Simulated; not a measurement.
# Equation of state of Ti2O from a dense series

```yaml
crystal:
  lattice:
    - [2.91940, 0.00000, 0.00000]
    - [-1.45970, 2.52827, 0.00000]
    - [0.00000, 0.00000, 4.71300]
  atoms:
    - { symbol: Ti, position: [0.66667, 0.33333, 0.27874] }
    - { symbol: Ti, position: [0.33333, 0.66667, 0.72126] }
    - { symbol: O, position: [0.00000, 0.00000, 0.00000] }
```

Atom numbers follow the list: Ti1, Ti2, O3.

The conventional cell has a = 2.919 Å, b = 2.919 Å, c = 4.713 Å, α = 90.00°, β = 90.00°, γ = 120.00°. Around Ti (atom 1) lie 3 O at 2.14 Å. O (atom 3) is surrounded by 6 Ti at 2.14 Å.

The cell comes from COD entry 1532773, which wasn't checked; take it as a given geometry.

Computed with an electronic-structure code, DFT, PBEsol, all-electron LAPW, scalar-relativistic.

Settings: a Γ-centred 13×13×7 k mesh, Fermi–Dirac smearing of 0.05 eV, basis error target 1 meV/atom, no spin polarisation.

The cell is scaled evenly. Fractional coordinates are held (clamped ions).

| V (Å³/atom) | P (GPa) |
| --- | --- |
| 10.900 | 19.70 |
| 11.364 | 9.02 |
| 11.480 | 6.67 |
| 11.596 | 4.44 |
| 11.712 | 2.33 |
| 11.828 | 0.31 |
| 12.059 | -3.41 |
| 12.291 | -6.78 |

(1) Fit a third-order Birch–Murnaghan curve to the pressures.

(2) Predict the pressure at the withheld volume, 11.132 Å³/atom.

## Answers

(1) P = (3B0/2)(y^(7/2) − y^(5/2))[1 + (3/4)(B0′ − 4)(y − 1)] with y = (V0/V)^(2/3) fits within 0.01 GPa for V0 = 11.846 Å³/atom, B0 = 198.6 GPa and B0′ = 4.20.

(2) There y = 1.0423, so the fit gives 14.08 GPa; the run gave 14.09 GPa.

Time and hardware: 9 timed runs behind this (inputs of 3 atoms) took 31 to 59 s of wall time each (median 50 s), on one thread of Arm Neoverse V2 or Intel Xeon Platinum 8488C (Sapphire Rapids). Launch command: `dft run input.yaml --threads 1 --pin off --max-ram 4096MiB --backend cpu --events-out ev --progress --plain --runs-dir out`. The hosts were shared, so the times are rough. The program was a development build.
